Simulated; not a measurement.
## LuSb in the rocksalt structure

**What was measured.** From “Electronic structure of RSb (R = Y, Ce, Gd, Dy, Ho, Tm, Lu) studied by angle-resolved photoemission spectroscopy”, 2017, arxiv:1704.06237, for a bulk crystal of LuSb: lattice constant a 6.06 Å.

The results are compared with them further down.

Method: PBE, scalar-relativistic; no spin polarisation; PAW, 420 eV, 10×10×10 k-mesh, Gaussian smearing of 0.05 eV; PAW files: the program's generated set soft_2.

```
Lu Sb
1.0
     0.00000    3.04499    3.04499
     3.04499    0.00000    3.04499
     3.04499    3.04499    0.00000
Lu Sb
1 1
Cartesian
  3.0450 3.0450 3.0450
  0.0000 0.0000 0.0000
```

The cell was built from a prototype; rock salt is the usual structure of such lanthanide and actinide compounds.

The geometry was relaxed with PBE and stays fixed; the gap of the first row includes a band path, the others are on their meshes. A negative pressure means that the level wants a smaller cell.

```json
{"level": "PBE", "k-mesh": "10×10×10", "gap (eV)": "metal", "P (GPa)": "0.0", "f electrons (Löwdin)": "13.99", "rough cost (core-min)": "–"}
```

(1) And under PBEsol (10×10×10): gap, pressure?

(2) And under PBE with spin–orbit coupling (10×10×10): gap, pressure?

(3) And under r²SCAN (10×10×10, 500 eV): gap, pressure?

(4) What do the gap and the pressure become under LDA (10×10×10)?

Answers:

(1) Gap zero (metallic), pressure -3.0 GPa; cost roughly 8 core-seconds.

(2) Gap zero (metallic), pressure -0.2 GPa; cost roughly 80 core-seconds.

(3) Gap zero (metallic), pressure -0.4 GPa; cost of the order of 27 core-seconds.

(4) Gap zero (metallic), pressure -5.1 GPa; cost of the order of 9 core-seconds.

**Why the levels differ.**

To first order a pressure P at this geometry moves the equilibrium volume by ΔV/V ≈ P/B0, with B0 = 61 GPa from PBE's equation of state: r²SCAN −0.41/61.1 = −0.7 %, about 28.0 Å³/atom; PBEsol −2.96/61.1 = −4.8 %, about 26.9 Å³/atom; LDA −5.09/61.1 = −8.3 %, about 25.9 Å³/atom (from 28.23). These are estimates, not relaxations, and those over 6 % overshoot where the cell shrinks, since it stiffens.

The pressures rise from LDA over PBEsol to PBE. The gradient terms favour an uneven density and so weaken the binding; PBEsol's are smaller than PBE's, and LDA has none.

**Against experiment.** Measured lattice constant a of LuSb: 6.06 Å (quoted in “Electronic structure of RSb (R = Y, Ce, Gd, Dy, Ho, Tm, Lu) studied by angle-resolved photoemission spectroscopy”, 2017, arxiv:1704.06237). This calculation gives 6.090 Å (+0.5 %). The calculation is for a static lattice, without zero-point motion or thermal expansion.

Pressures are a third of the stress tensor's trace; costs are rough, on shared cores (Arm Neoverse N1).
